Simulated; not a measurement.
## One structure, 3 elements: TiO2, ZrO2, HfO2

Plane-wave DFT with scalar-relativistic PAW potentials, cutoff 500 eV, Γ-centred meshes chosen by cell and gap, Gaussian smearing with energies taken to zero width. Every cell was relaxed (cell and atoms) in a run of its own, within the symmetry of its start. Functional: r2SCAN.

All members share space group I4_1/amd and the same sites; only the element on one set of sites changes (Ti, Zr, Hf). Members needn't be the stable form of their composition. Energies over the elements, where given, are against the elements' standard states in the same functional (H₂, N₂, O₂ and halogens uncorrected, Hg as a solid). The first member:

Space group I4_1/amd:1 (No. 141). a = 3.778 Å, b = 3.778 Å, c = 9.584 Å, α = 90.00°, β = 90.00°, γ = 90.00°
| atom | site | symmetry | x | y | z |
| --- | --- | --- | --- | --- | --- |
| Ti | 4b | -4m2 | 0.0000 | 0.5000 | 0.7500 |
| O | 8e | 2mm. | 0.0000 | 0.5000 | 0.9572 |

**Question.** How do size, gap and binding change down the group?

**Answer.**
| compound | V (Å³/atom) | a (Å) | c (Å) | gap on mesh (eV) | energy over elements (eV/atom) |
| --- | --- | --- | --- | --- | --- |
| TiO2 | 11.40 | 3.778 | 9.584 | 2.57 | -3.332 |
| ZrO2 | 14.36 | 4.013 | 10.696 | 4.49 | -3.698 |
| HfO2 | 14.01 | 3.992 | 10.551 | 5.03 | -3.769 |

Over the series the volume has no steady trend down the group (least for Ti); the gap widens; binding against the elements strengthens. Hf is no larger than Zr here (14.01 against 14.36 Å³/atom), as one expects from the lanthanide contraction and relativistic shrinking of 6s.

Spin-orbit coupling is left out, which matters for the bands of heavy elements.

Cost: 6 timed runs behind this (inputs of 2 to 6 atoms) needed 15 s to 4.1 min of wall time each (median 54 s), on 1 to 4 threads of various Arm Neoverse and Intel Xeon processors (where recorded). Launch command of the longest: `dft run input.yaml --threads 1 --pin off --max-ram 2560MiB --backend cpu --events-out ev --progress --plain --runs-dir out`. Some hosts were shared, and the program was a development build.
